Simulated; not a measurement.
**La: the effect of target pressure**

The system is La.

```xyz
2
Lattice="3.7500 0.0000 0.0000 -1.8750 3.2476 0.0000 0.0000 0.0000 6.0700" Properties=species:S:1:pos:R:3 pbc="T T T"
La    1.8750    1.0825    4.5525
La    0.0000    2.1651    1.5175
```

This isn't the form of La at room conditions, which is double hcp.

Alike in all runs:

| Quantity | Value |
| --- | --- |
| Program | unnamed code |
| Task | relaxation of cell and atoms |
| Functional | PBEsol |
| Potentials or basis | built-in PAW |
| Cutoff | 420 eV (not typed: the program's choice for these potentials) |
| k mesh | 8 × 8 × 5 |
| Occupations | fermi-dirac, width 0.05 eV |
| Spin | no spin polarisation |

Each run relaxes the cell or the atoms first.

```tsv
target pressure	relaxed volume (Å³/atom)
0 GPa	34.77
2 GPa	32.09
5 GPa	29.34
10 GPa	?
20 GPa	22.72
30 GPa	20.71
```

**Question.** What does the run with target pressure 10 GPa give?

**Answer.** Relaxed volume 26.01 Å³/atom.

Worked out: In Murnaghan's law V^(-B') rises as a straight line in P. The other rows fit best with B' = 3.3, V0 = 34.75 Å³/atom and B0 = 22 GPa, which gives 26.28 Å³/atom at 10 GPa, against the run's 26.01.

Caveats: the plane-wave basis is chosen anew once the cell has moved, so the energies of steps on either side of that aren't comparable; the PAW data sets come from PBE, with cores solved anew for the run's functional, which leaves a small shift of forces and pressure; the volume moved by over 15 % (some runs).

Timing: 6 timed runs behind this (PBEsol cell relaxation; inputs of 2 atoms) needed 5.6 to 12 s of wall time each (median 9.9 s), on 2 threads of AMD EPYC 7R43 (Zen 3). Launch command: `dft run input.yaml --threads 2 --pin off --max-ram 5632MiB --backend cpu --events-out ev --progress --plain --runs-dir out`. The hosts were shared, and the program was a development build.
